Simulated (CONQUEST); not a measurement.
The system is GeSe.

```
CELL_PARAMETERS angstrom
3.82000 0.00000 0.00000
0.00000 4.38000 0.00000
0.00000 0.00000 10.79000
ATOMIC_POSITIONS crystal
Se 0.25738 0.50945 0.14429
Se 0.24965 0.99825 0.64440
Se 0.74077 0.00189 0.34970
Se 0.74619 0.48771 0.84708
Ge 0.25006 0.11325 0.87801
Ge 0.25097 0.39055 0.37794
Ge 0.76046 0.61234 0.61839
Ge 0.75127 0.89092 0.12025
```

The cell isn't the ideal one: atoms moved at random, drawn with an rms of 0.05 Å.

Base run:

```yaml
Program: CONQUEST 1.3
Functional: PBE
Potentials_or_basis: PseudoDojo NC PBE, DZ, grid cutoff 120 Ha
k_mesh: 7 × 6 × 3
Occupations: fermi-dirac, width 0.05 eV
Spin: no spin polarisation
```

Its results: band gap on the k mesh 0.75 eV, direct; pressure 8.8 GPa; largest force 1.595 eV/Å.

Question: After a change of settings the same cell gave: band gap on the k mesh 0.69 eV, indirect (least direct gap 0.74 eV); pressure 5.2 GPa; largest force 0.802 eV/Å. Which change was it?
A. potentials or basis from PseudoDojo NC PBE, DZ, grid cutoff 120 Ha to PseudoDojo NC PBE, SZ, grid cutoff 120 Ha
B. potentials or basis from PseudoDojo NC PBE, DZ, grid cutoff 120 Ha to PseudoDojo NC PBE, SZP, grid cutoff 120 Ha
C. potentials or basis from PseudoDojo NC PBE, DZ, grid cutoff 120 Ha to PseudoDojo NC PBE, DZP, grid cutoff 200 Ha

Answer: C.

Caveats: an odd mesh through Γ misses points on the zone boundary, where band edges often lie; the basis of atomic orbitals isn't converged, which shifts pressures, moduli and gaps; the atomic basis is small (some runs).

Cost: 8 timed runs behind this (PBE single point) took 28 s to 4.7 min of wall time each (median 1.9 min), on one thread of AMD EPYC 7R43 (Zen 3) or Intel Xeon 6975P-C (Granite Rapids). Launch command of the longest: `OMP_NUM_THREADS=1 Conquest`. The hosts were shared with other jobs.
